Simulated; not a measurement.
Crystal: CrPdO2.

```
Pd Cr O
1.0
     1.47206    0.84989    6.01940
    -1.47206    0.84989    6.01940
     0.00000   -1.69978    6.01940
Pd Cr O
1 1 2
Cartesian
  0.0000 0.0000 0.0000
  0.0000 0.0000 9.0291
  0.0000 0.0000 2.0103
  0.0000 0.0000 16.0478
```

The cell is a database's computed one.

Below is the output of the program for this cell. Logs are shortened: lines on timing, memory, paths and dates and some standing lists are left out, and cuts for length are marked.

```text
Warning: RAYON_NUM_THREADS=2 ignored (pool sized by the plan → 2); use --threads N
basis.fft_grid_basis auto: the FFT boxes are laid along the combinations [[1, 0, -1], [0, 1, -1], [0, 0, 1]] of the cell's own vectors, 2.944, 2.944 and 6.255 Å long. The dense box has 20×20×45 points. Along the cell's own vectors, as sized, it would have 45×45×45, 5.06 times as many. Of the 12 symmetry operations that the crystal satisfies within crystal.symmetry.tolerance (time reversal apart; of a slab, those that keep its plane) the dense box along the cell's own vectors carries 12, and the one as laid loses 8 of those. basis.fft_grid_basis: typed keeps the cell's own vectors: state it where this run's energies or levels are differenced outside the engine with another run's, or held beside a run that keeps those vectors.
Engine: dft, x86_64-unknown-linux-gnu
Pseudopotentials: kind: paw
Pseudopotential: Pd, paw, valence charge 18, recommended cutoff 420 eV (normal), Pd.paw
Pseudopotential: Cr, paw, valence charge 14, recommended cutoff 420 eV (normal), Cr.paw
Pseudopotential: O, paw, valence charge 6, recommended cutoff 420 eV (normal), O.paw
Functional definition: PBE
  parameter kappa = 0.804
  parameter beta = 0.06672455060314922
  exchange = pbe_x(kappa = kappa, mu = beta*pi^2/3)
  correlation = pbe_c(beta = beta)
Crystal: 4 atoms, lattice volume = 45.185 Å³
Basis set: ecut = 420 eV, 885 PW (Γ), FFT grids on a1−a3, a2−a3, a3, exchange–correlation on 40×40×90 points (8 copies of the dense FFT grid, shifted against one another)
Bands: 29, of which v1, the nominal top of the filled ones, is band 22 counted from 1 (21 counted from 0)
Symmetry: 12 space group operations
Space group: R-3m (ITA 166), of the structure as read, at distance tolerance 3.6e-5 Å
Magnetic group: BNS 166.97 (UNI 1327), of the structure as read, at distance tolerance 3.6e-5 Å
k-points: 116 of 1000
Non-local potential: Pd, projectors of the file, l = 0: 2, l = 1: 2, l = 2: 2, l = 3: 1
Non-local potential: Cr, projectors of the file, l = 0: 3, l = 1: 2, l = 2: 3, l = 3: 1
Non-local potential: O, projectors of the file, l = 0: 2, l = 1: 2, l = 2: 1
PAW form: soft (Blöchl's): semilocal exchange-correlation on the pseudo side does not see the compensation charge
PAW one-centre angular grid: Pd, 590 points (default); XC on 64 Gauss nodes
PAW one-centre angular grid: Cr, 590 points (default); XC on 64 Gauss nodes
PAW one-centre angular grid: O, 110 points (default); XC on 64 Gauss nodes
[... 28 lines left out ...]
Free energy (F): -11485.920838 eV
Harris-Foulkes:  -11485.920838 eV  (|F-HF|=1.48e-8)
Internal energy: -11485.920244 eV  (E = F + TS)
E sigma→0 (E₀):  -11485.920541 eV
Entropy (-TS):   -0.000594 eV (-0.148 meV/atom)
Fermi energy:    13.755923 eV
--- Per-component energies (eV) ---
  E_band       = -428.282750
  E_kinetic    = 1204.118892
  E_local      = -4202.482721  (includes V_loc(G=0)·N_el)
  E_nonlocal   = 395.524144
  E_hartree    = 1695.091666
  E_xc         = -453.638535
  E_vxc        = -575.065003  (∫ρ·V_xc dr)
  E_paw        = -5262.710552  (= ΣΔE_a)
  E_vpaw       = -640.561070  (= ΣTr[D̂ρ^β])
  E_aug_tail   = 0.005635  (compensation charges beyond the density's cutoff)
  E_ewald      = -4861.828773
  E_smearing   = -0.000594  (= −TS)
  E_closure    = 0.000000  (closes the sum)
  Σ components = -11485.920838   (vs F -11485.920838, Δ=0.00e0)
--- Forces (eV/Å), atoms counted from 1 ---
  atom   1  Pd    -0.00000000     0.00000000     0.00000000
  atom   2  Cr    -0.00000000     0.00000000     0.00000000
  atom   3  O      0.00000000    -0.00000000     0.14621877
  atom   4  O     -0.00000000     0.00000000    -0.14621877
  max |Σ_I F_I| component: 5.55e-17 eV/Å
--- Stress (GPa, compression-positive) ---
        3.464521       0.000000       0.000000
        0.000000       3.464521      -0.000000
        0.000000      -0.000000       4.062003
  P = ⅓ Tr σ = 3.6637 GPa (36.637 kbar)
--- Band table (eV; the first three rows and the last of 232) ---
  k-point 0 ↑: bands = ["-70.4911", "-59.3201", "-36.6095", "-35.9540", "-35.9540", "-30.6701", "-30.5976", "-30.5976", "-6.6965", "-5.0656", "5.4312", "7.7461", "7.7461", "9.1375", "9.7932", "10.8826", "10.8826", "11.4519", "11.4519", "12.1299", "12.1299", "12.6203", "12.6203", "13.0193", "16.5473", "16.7892", "16.7892", "19.7340", "22.4633"]
  k-point 1 ↑: bands = ["-70.4897", "-59.3178", "-36.6079", "-35.9681", "-35.9576", "-30.6664", "-30.6179", "-30.6021", "-6.5916", "-5.0814", "5.5616", "7.4996", "7.8208", "9.2595", "10.0192", "10.4271", "10.5873", "11.3850", "11.6173", "12.0321", "12.1399", "12.7181", "12.8501", "13.0575", "16.5040", "16.7264", "16.7451", "20.2432", "22.6984"]
  k-point 2 ↑: bands = ["-70.4863", "-59.3119", "-36.6035", "-36.0047", "-35.9668", "-30.6712", "-30.6564", "-30.6136", "-6.3073", "-5.1253", "5.9111", "7.0985", "8.0135", "8.8968", "10.0139", "10.0654", "10.3828", "11.3423", "11.8178", "12.0272", "12.1640", "12.8288", "13.2068", "13.2269", "16.1113", "16.5923", "17.0550", "21.3618", "23.3284"]
  k-point 115 ↓: bands = ["-70.5173", "-56.4381", "-36.6194", "-35.9887", "-35.9887", "-27.8310", "-27.7809", "-27.7809", "-6.4383", "-5.2622", "7.0228", "8.0370", "8.3877", "8.3877", "9.1577", "10.2794", "10.2794", "11.4187", "11.4187", "12.9988", "12.9988", "15.4301", "15.4301", "16.3495", "17.7748", "17.8345", "17.8345", "18.9591", "22.9879"]
```

Task: What input gives this log?

Result: Single point with PBE, collinear spin, ferromagnetic start. The files as run (others can give the same):

input.yaml
```yaml
crystal:
  lattice:
    - [1.4720562901, 0.8498920953, 6.0193976397]
    - [-1.4720562901, 0.8498920953, 6.0193976397]
    - [0.0, -1.6997841907, 6.0193976397]
  atoms:
    - { symbol: Pd, position: [0.0, 0.0, 0.0] }
    - { symbol: Cr, position: [0.5, 0.5, 0.5], spin: 3.0 }
    - { symbol: O, position: [0.11132591, 0.11132591, 0.11132591] }
    - { symbol: O, position: [0.88867409, 0.88867409, 0.88867409] }
hamiltonian:
  xc: pbe
  pseudopotentials: { kind: paw }
magnetization:
  spin_polarized: true
kpoints:
  mp_grid: { grid: [10, 10, 10] }
scf:
  occupations: { method: gaussian, width: 0.028 }
output:
  forces: true
  stress: true
  eigenvalues: true
```

Potentials or basis: built-in PAW.
Launch:
```sh
$ dft run input.yaml --threads 2 --pin off --max-ram 5632MiB --backend cpu --events-out ev --progress --plain --runs-dir out
```

Caveat: the pressure holds a Pulay correction of +0.6 GPa for the finite cutoff; a cell with one magnetic atom can't hold antiferromagnetic order, which such compounds often take; semilocal functionals often make such compounds metallic where correlation or magnetic order opens a gap, which also shifts bond lengths.

Time and hardware: the PBE single point behind this (4 atoms in its input) took 7.9 s of wall time on 2 threads of Intel Xeon Platinum 8488C (Sapphire Rapids), with a peak memory of 0.57 GiB. The host was shared, so the time is rough. The program was a development build.
